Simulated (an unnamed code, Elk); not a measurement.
## Density of states of RbAu

Space group Pm-3m (No. 221). a = 4.098 Å, b = 4.098 Å, c = 4.098 Å, α = 90.00°, β = 90.00°, γ = 90.00°
```
atom  site  symmetry       x       y       z
  Rb    1b      m-3m  0.5000  0.5000  0.5000
  Au    1a      m-3m  0.0000  0.0000  0.0000
```

The runs use the primitive cell with vectors (4.098, 0.000, 0.000), (0.000, 4.098, 0.000), (0.000, 0.000, 4.098) Å, to which the k mesh refers.

The structure is cubic, space group Pm-3m (No. 221). The conventional cell has a = 4.098 Å, b = 4.098 Å, c = 4.098 Å, α = 90.00°, β = 90.00°, γ = 90.00°. Around Rb (site symmetry m-3m) lie 8 Au at 3.55 Å. Au (site symmetry m-3m) has 8 Rb at 3.55 Å as nearest neighbours.

The structure is an experimental refinement, used without relaxation.

No spin–orbit coupling, which matters for the heavy atoms here.

The calculation used Elk 11.2.3 with local patches, DFT, PBE, all-electron APW+lo, Dirac cores, scalar-relativistic bands.

Numerical set-up: a Γ-centred 8×8×8 k mesh, Fermi–Dirac smearing of 0.0816 eV, R·Kmax = 8 on the mean sphere radius, lmax = 10, no spin polarisation; local orbitals for empty d or f shells were added to the species files; the unnamed code's LAPW agrees with Elk's plain run of this crystal within 0.15 eV in the gap (where the two part, Elk's levels and gaps are left out).

Which of the resolved shells contributes most in the top eV of the valence band?

Au s, with 55 % of all states there; Au d follows with 3 %.

Where is the centre of the filled Au d states between -15 eV and the top of the filled states?

-2.67 eV from the valence-band top.

Tabulate the density of states.

States per eV and cell, averaged over 0.4 eV, from -4.1 to 3.8 eV, with energies (bin centres) from the valence-band top; empty bins are left out. The partial columns, the largest 5 alone, are parts inside the muffin-tin spheres by angular momentum, or the part between the spheres (interstitial), summed over atoms of an element.
| E (eV) | total | Au d | interstitial | Au s | Au p | Rb d |
| --- | --- | --- | --- | --- | --- | --- |
| -4.0 | 0.02 | 0.00 | 0.01 | 0.01 | 0.00 | 0.00 |
| -3.6 | 0.16 | 0.01 | 0.08 | 0.06 | 0.00 | 0.00 |
| -3.2 | 2.12 | 1.40 | 0.45 | 0.23 | 0.00 | 0.01 |
| -2.9 | 13.18 | 11.15 | 1.54 | 0.34 | 0.01 | 0.04 |
| -2.5 | 10.88 | 9.57 | 1.00 | 0.20 | 0.01 | 0.02 |
| -2.1 | 1.65 | 0.89 | 0.36 | 0.34 | 0.01 | 0.01 |
| -1.7 | 1.64 | 0.36 | 0.53 | 0.67 | 0.01 | 0.02 |
| -1.3 | 1.11 | 0.18 | 0.37 | 0.50 | 0.01 | 0.02 |
| -0.9 | 0.28 | 0.02 | 0.10 | 0.14 | 0.00 | 0.01 |
| -0.5 | 0.07 | 0.00 | 0.03 | 0.04 | 0.00 | 0.00 |
| -0.2 | 0.01 | 0.00 | 0.00 | 0.01 | 0.00 | 0.00 |
| 0.2 | 0.01 | 0.00 | 0.01 | 0.00 | 0.00 | 0.00 |
| 0.6 | 0.11 | 0.00 | 0.08 | 0.00 | 0.02 | 0.00 |
| 1.0 | 0.30 | 0.01 | 0.20 | 0.01 | 0.05 | 0.01 |
| 1.4 | 0.54 | 0.02 | 0.36 | 0.01 | 0.10 | 0.02 |
| 1.8 | 1.26 | 0.03 | 0.82 | 0.02 | 0.25 | 0.06 |
| 2.2 | 1.93 | 0.05 | 1.24 | 0.03 | 0.39 | 0.11 |
| 2.5 | 1.33 | 0.04 | 0.84 | 0.03 | 0.27 | 0.08 |
| 2.9 | 1.20 | 0.04 | 0.74 | 0.03 | 0.25 | 0.08 |
| 3.3 | 1.15 | 0.05 | 0.70 | 0.02 | 0.23 | 0.10 |
| 3.7 | 1.03 | 0.04 | 0.62 | 0.02 | 0.20 | 0.11 |

Wall times with 2 atoms in the input: unnamed code, 13 s, on one thread of Arm Neoverse V2. Time covers all that its run computed. The hosts were shared, so the times are rough. The unnamed code was a development build.
